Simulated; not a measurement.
Relaxed structure of HCOOH on the (110) surface of GaAs, its top face closed with Cl (H on the anions), its bottom face closed with H, one molecule per 45.6 Å² (the molecule's atoms stand last):

```
CELL_PARAMETERS angstrom
8.02671 0.00000 0.00000
0.00000 5.67574 0.00000
0.00000 0.00000 29.95985
ATOMIC_POSITIONS crystal
Ga 0.25000 0.50000 0.30927
Ga 0.75000 0.50000 0.30927
As 0.50000 0.25000 0.30927
As 0.00000 0.25000 0.30927
Ga 0.50000 0.00000 0.37625
Ga 0.00000 0.00000 0.37625
As 0.75000 0.75000 0.37625
As 0.25000 0.75000 0.37625
Ga 0.75048 0.50151 0.44297
Ga 0.24925 0.50124 0.44293
As 0.99982 0.25070 0.44284
As 0.49997 0.25268 0.44242
Ga 0.00037 0.00969 0.51126
Ga 0.49953 0.00685 0.50985
As 0.24941 0.76109 0.50856
As 0.75032 0.76229 0.50860
H 0.24996 0.66264 0.26672
H 0.75003 0.66275 0.26674
H 0.49998 0.09183 0.26846
H 0.00001 0.09114 0.26855
Cl 0.00060 0.24570 0.56898
Cl 0.49805 0.25154 0.56718
H 0.25239 0.60966 0.55012
H 0.74828 0.60814 0.54983
O 0.41822 0.77940 0.62345
C 0.47765 0.75842 0.66571
O 0.53077 0.91996 0.68767
H 0.43017 0.94720 0.61519
H 0.47034 0.57268 0.67666
```

Level of theory: DFT PBE+D3(BJ), scalar-relativistic, plane waves, PAW. Plane waves to 420 eV, a k mesh through Γ of 2×3×1 on the computed 29-atom cell and Gaussian smearing (0.05 eV); no spin polarisation. The cell repeats along c with a dipole correction in the vacuum.

The slab and the molecular layer are also computed alone at these places.

**Question.** How does the adsorption energy per molecule split into interaction and deformation?

**Answer.** E_ads = -0.268 eV: interaction of the rigid parts -0.253 eV, deformation of the slab +0.007 eV, deformation of the molecule with its lateral interactions -0.022 eV.

**Question.** How much charge moves across the plane at z = 17.74 Å, midway between slab and molecule?

**Answer.** About 0.01 electrons a cell move up to the molecule; half the integral of |Δρ| is 0.10 e.

**Question.** How does the density difference (whole less rigid parts, positive where electrons gather), summed over the plane, run along c?

**Answer.**
| z (Å) | Δρ (e/Å) |
| --- | --- |
| 6.10 | 0.000 |
| 6.38 | 0.000 |
| 6.66 | 0.000 |
| 6.80 | 0.000 |
| 7.07 | 0.000 |
| 7.35 | 0.000 |
| 7.63 | 0.000 |
| 7.77 | 0.000 |
| 8.04 | 0.000 |
| 8.32 | 0.000 |
| 8.60 | 0.000 |
| 8.74 | 0.000 |
| 9.02 | 0.000 |
| 9.29 | 0.000 |
| 9.57 | 0.000 |
| 9.85 | 0.000 |
| 9.99 | 0.001 |
| 10.26 | 0.001 |
| 10.54 | 0.001 |
| 10.82 | 0.000 |
| 10.96 | -0.001 |
| 11.23 | -0.001 |
| 11.51 | -0.001 |
| 11.79 | 0.000 |
| 11.93 | 0.000 |
| 12.21 | -0.001 |
| 12.48 | 0.000 |
| 12.76 | 0.000 |
| 13.04 | 0.000 |
| 13.18 | 0.000 |
| 13.45 | 0.000 |
| 13.73 | 0.002 |
| 14.01 | 0.005 |
| 14.15 | 0.006 |
| 14.43 | 0.006 |
| 14.70 | 0.002 |
| 14.98 | -0.001 |
| 15.12 | -0.002 |
| 15.40 | -0.002 |
| 15.67 | -0.001 |
| 15.95 | -0.005 |
| 16.09 | -0.009 |
| 16.37 | -0.020 |
| 16.64 | -0.025 |
| 16.92 | -0.018 |
| 17.20 | -0.002 |
| 17.34 | 0.005 |
| 17.62 | 0.021 |
| 17.89 | 0.028 |
| 18.17 | 0.018 |
| 18.31 | 0.010 |
| 18.59 | 0.006 |
| 18.86 | 0.001 |
| 19.14 | -0.006 |
| 19.28 | -0.006 |
| 19.56 | -0.006 |
| 19.83 | -0.002 |
| 20.11 | 0.000 |
| 20.39 | 0.001 |
| 20.53 | 0.001 |
| 20.81 | 0.000 |
| 21.08 | 0.000 |
| 21.36 | 0.000 |
| 21.50 | 0.000 |
| 21.78 | 0.000 |
| 22.05 | 0.000 |
| 22.33 | 0.000 |
| 22.47 | 0.000 |
| 22.75 | 0.000 |
| 23.02 | 0.000 |

Wall time of the runs, where recorded: PBE+D3(BJ) cell relaxation (2 atoms), 5.2 s; PBE+D3(BJ) single point (3 runs, 5 to 29 atoms), 8.1 to 56 s each; PBE+D3(BJ) relaxation (4 runs, 5 to 29 atoms), 28 s to 10 min each. They ran on 4 threads of various Arm Neoverse and Intel Xeon processors. Launch command of the longest: `dft run input.yaml --threads 4 --pin off --max-ram 10240MiB --backend cpu --events-out ev --progress --plain --runs-dir out`. This isn't a like-for-like benchmark. The hosts were shared, and the program was a development build.
